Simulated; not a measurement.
Input and command of a calculation (plane waves; scalar-relativistic PAW potentials unless the input names others):

```yaml
crystal:
  lattice:
    - [1.7310118878, 0.9994001794, 8.8188338675]
    - [-1.7310118878, 0.9994001794, 8.8188338675]
    - [0.0, -1.9988003588, 8.8188338675]
  atoms:
    - { symbol: Sc, position: [0.2143572152, 0.2143572152, 0.2143572152] }
    - { symbol: Sc, position: [0.7856427848, 0.7856427848, 0.7856427848] }
    - { symbol: Cl, position: [0.3913408757, 0.3913408757, 0.3913408757] }
    - { symbol: Cl, position: [0.6086591243, 0.6086591243, 0.6086591243] }
basis:
  ecutwfc: "51.4 Ry"
kpoints:
  mp_grid: { grid: [12, 12, 12] }
hamiltonian:
  xc: pbe
  dispersion: d3bj
  hubbard: { sites: [{ species: Sc, l: d, u_eff: 4.0 }], double_counting: fll }
scf:
  occupations: { method: cold, width: 0.1 }
output:
  forces: true
  eigenvalues: true
  stress: true
```

```bash
dft run input.yaml --threads 2 --pin off --max-ram 5120MiB --backend cpu --events-out ev --progress --plain --runs-dir out
```

Abridged log:
```
Basis set: ecut = 699.33262652 eV, 3873 PW (Γ), FFT grids on a1−a3, a2−a3, a3, exchange–correlation on 60×60×160 points (8 copies of the dense FFT grid, shifted against one another)
Bands: 22, of which v1, the nominal top of the filled ones, is band 18 counted from 1 (17 counted from 0)
Symmetry: 12 space group operations
k-points: 189 of 1728
SCF iter   1: F=—  HF=-6439.500474 eV  |F-HF|=—  |Δ(HF+E_count)|=         —  Δρ=1.16e-1  dr2=7.46e1  ethr=3.10e-3  ⟨swp⟩=5.4  Hψ=18646  notcnv=0
SCF iter   2: F=—  HF=-6432.802178 eV  |F-HF|=—  |Δ(HF+E_count)|=    6.70e0  S|Δr|=    0.00e0  Δρ=5.42e-2  dr2=7.14e0  ethr=3.10e-3  ⟨swp⟩=4.1  Hψ=11493  notcnv=0  defer=39
SCF iter   3: F=—  HF=-6432.136433 eV  |F-HF|=—  |Δ(HF+E_count)|=   6.66e-1  S|Δr|=    0.00e0  Δρ=2.15e-2  dr2=1.58e0  ethr=3.10e-3  ⟨swp⟩=4.2  Hψ=10655  notcnv=0  defer=10
SCF iter   4: F=—  HF=-6431.844778 eV  |F-HF|=—  |Δ(HF+E_count)|=   2.92e-1  S|Δr|=    0.00e0  Δρ=1.44e-2  dr2=6.05e-1  ethr=3.10e-3  ⟨swp⟩=2.9  Hψ=7451  notcnv=0  defer=6
SCF iter   5: F=—  HF=-6431.743725 eV  |F-HF|=—  |Δ(HF+E_count)|=   1.01e-1  S|Δr|=    0.00e0  Δρ=9.33e-3  dr2=8.81e-2  ethr=1.68e-3  ⟨swp⟩=3.8  Hψ=6434  notcnv=0  defer=1
SCF iter   6: F=—  HF=-6431.749172 eV  |F-HF|=—  |Δ(HF+E_count)|=   5.45e-3  S|Δr|=    0.00e0  Δρ=5.14e-3  dr2=2.74e-2  ethr=2.45e-4  ⟨swp⟩=3.3  Hψ=7103  notcnv=0  defer=3
SCF iter   7: F=—  HF=-6431.746111 eV  |F-HF|=—  |Δ(HF+E_count)|=   3.06e-3  S|Δr|=    0.00e0  Δρ=2.42e-3  dr2=4.79e-3  ethr=7.61e-5  ⟨swp⟩=1.9  Hψ=4649  notcnv=0
SCF iter   8: F=—  HF=-6431.746529 eV  |F-HF|=—  |Δ(HF+E_count)|=   4.18e-4  S|Δr|=    0.00e0  Δρ=1.06e-3  dr2=7.47e-4  ethr=1.33e-5  ⟨swp⟩=2.0  Hψ=4426  notcnv=0
SCF iter   9: F=—  HF=-6431.746802 eV  |F-HF|=—  |Δ(HF+E_count)|=   2.74e-4  S|Δr|=    0.00e0  Δρ=4.61e-4  dr2=1.40e-4  ethr=2.08e-6  ⟨swp⟩=2.0  Hψ=4564  notcnv=0
SCF iter  10: F=—  HF=-6431.746866 eV  |F-HF|=—  |Δ(HF+E_count)|=   6.31e-5  S|Δr|=    0.00e0  Δρ=1.74e-4  dr2=2.04e-5  ethr=3.88e-7  ⟨swp⟩=2.0  Hψ=4567  notcnv=0
SCF iter  11: F=—  HF=-6431.746961 eV  |F-HF|=—  |Δ(HF+E_count)|=   9.58e-5  S|Δr|=    0.00e0  Δρ=9.48e-5  dr2=6.00e-6  ethr=5.66e-8  ⟨swp⟩=2.8  Hψ=6551  notcnv=0
SCF iter  12: F=—  HF=-6431.746962 eV  |F-HF|=—  |Δ(HF+E_count)|=   1.14e-6  S|Δr|=    0.00e0  Δρ=5.45e-5  dr2=1.96e-6  ethr=1.67e-8  ⟨swp⟩=2.0  Hψ=4464  notcnv=0
SCF iter  13: F=—  HF=-6431.746963 eV  |F-HF|=—  |Δ(HF+E_count)|=   1.92e-7  S|Δr|=    0.00e0  Δρ=2.36e-5  dr2=3.78e-7  ethr=5.46e-9  ⟨swp⟩=2.0  Hψ=4637  notcnv=0
SCF iter  14: F=-6431.746963 eV  HF=-6431.746963 eV  |F-HF|=8.62e-9  |Δ(HF+E_count)|=   8.93e-8  S|Δr|=    0.00e0  Δρ=1.00e-5  dr2=9.25e-8  ethr=2.78e-10  ⟨swp⟩=8.5  Hψ=20853  notcnv=0
the search or the solves at the SCF's close seem to have found levels that the self-consistency loop had missed (the run counts 3). By its estimate they hold under 1e-12 electrons; where the run keeps them, the occupations were computed again with them
SCF 1 converged in 14 iterations: F = -6431.746963 eV  dr2 = 9.25e-8
SCF converged after 14 iterations
Stability not checked: this state was not tested for a lower state beside it, because cold or Methfessel-Paxton smearing, or corrected tetrahedra, fill the levels in a way that the test cannot read (fill_not_monotonic; see scf.lower_state_search)
Free energy (F): -6431.746963 eV
Harris-Foulkes:  -6431.746963 eV  (|F-HF|=8.62e-9)
Internal energy: -6431.761960 eV  (E = F + TS)
E sigma→0 (E₀):  -6431.751962 eV
Entropy (-TS):   0.014997 eV (3.749 meV/atom)
Fermi energy:    8.429750 eV
Step filling:    the computed levels leave a gap of 0.0152 eV = 0.2 smearing widths at the electron count; against every level under it full and every level over it empty, smearing changes F+E_penalty+E_count by +10.274 meV and its σ→0 estimate by +5.275 meV
  E_disp       = -1.177302  (pairwise vdW)
--- Forces (eV/Å), atoms counted from 1 ---
  atom   1  Sc     0.00000000     0.00000000    -0.16840740
  atom   2  Sc     0.00000000     0.00000000     0.16840740
  atom   3  Cl     0.00000000     0.00000000    -0.49708132
  atom   4  Cl     0.00000000     0.00000000     0.49708132
--- Stress (GPa, compression-positive) ---
        5.112170       0.000000       0.000000
        0.000000       5.112170       0.000000
        0.000000       0.000000       4.304643
  P = ⅓ Tr σ = 4.8430 GPa (48.430 kbar)
Occupation matrices written to <dir>
```

Apart from outputs, empty bands and the relaxation, which only the reference makes, the input differs from a reference run on usual settings in scf.occupations.method: "gaussian" → "cold"; basis.ecutwfc: 420 → "51.4 Ry"; hamiltonian.hubbard: not typed → {"sites": [{"species": "Sc", "l": "d", "u_eff": 4.0}], "double_counting": "fll"}. The reference, at the same geometry, ended its own course with pressure -0.01 GPa, largest force 0.007 eV/Å, no gap on the mesh. This run converged in 14 SCF iterations with an energy at zero smearing 1.4 eV/atom above the reference's (the Hamiltonian itself differs), pressure 4.84 GPa, largest force 0.497 eV/Å, no gap on the mesh.

It took 32 s on 2 threads of Arm Neoverse V2 (shared host), peak memory 1.5 GiB.